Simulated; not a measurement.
Defect calculation, host GaP

Level of theory: DFT PBE, scalar-relativistic, plane waves, PAW. Run with 420 eV cutoff, 2×2×2 k-mesh, Gaussian smearing of 0.01 eV, collinear spin in charge 0 alone.

Host crystal, relaxed:

```yaml
crystal:
  lattice:
    - [0.00000, 2.75256, 2.75256]
    - [2.75256, 0.00000, 2.75256]
    - [2.75256, 2.75256, 0.00000]
  atoms:
    - { symbol: Ga, position: [0.00000, 0.00000, 0.00000] }
    - { symbol: P, position: [0.75000, 0.75000, 0.75000] }
```

Supercell of 54 atoms, rows in host cell vectors: 0 3 0; 0 0 3; 3 0 0. Atoms relax at the host's cell from a start displaced at random by 0.06 Å near the defect, so other minima may exist. The cell is small, so energies carry finite-size errors of tenths of an eV. The host's Kohn–Sham gap is 1.58 eV. Atoms are taken from and returned to the elements' standard states. Charged cells are corrected for image charges with the computed static dielectric tensor (mean 12.9) and aligned with the host's potential at far atoms (alignment terms reach 0.08 eV). No band-filling term is added, and the Fermi level counts from the host's valence band top.

Starting moments were lost in some runs.

The defect is a foreign atom on a P site at (0.750, 0.750, 0.750) of the host cell.

| charge | E_f at the valence band top (eV) | over the neutral state (eV) | moment (μB) | largest move (Å) | atoms near the site |
| --- | --- | --- | --- | --- | --- |
| 0 | 2.99 | 0.00 | 0.09 | 0.32 | 3 Ga at 2.06 Å, 1 Ga at 2.07 Å |
| -1 | 3.08 | 0.09 | 0.00 | 0.32 | 4 Ga at 2.07 Å |

Among the charges computed the stable one is 0 at the valence band top, changing to -1 at 0.09 eV. In charge 0 the cell has partly filled bands: a level of the defect may be part filled, the carrier may sit in the host's bands, or levels may cross between the k points, so transitions that involve it are doubtful. Fractional moments come from partly filled bands of the small cell.

**Question.** Which element is it? Judge by the nearest distance in charge 0 and covalent radii.
A. V
B. C
C. Fe
D. Ni
E. Ba

**Answer.** B. The nearest neighbour is Ga at 2.06 Å, and the summed covalent radii with Ga are 3.37 Å for Ba, 1.98 Å for C, 2.54 Å for Fe, 2.46 Å for Ni, 2.75 Å for V, so C fits best. Bonds can miss such sums by a tenth of an ångström or more.

Cost: 3 runs of about 2.8 core-hours in all, on Intel Xeon Processor @ 2.50GHz (Skylake/Cascade Lake) (shared hosts).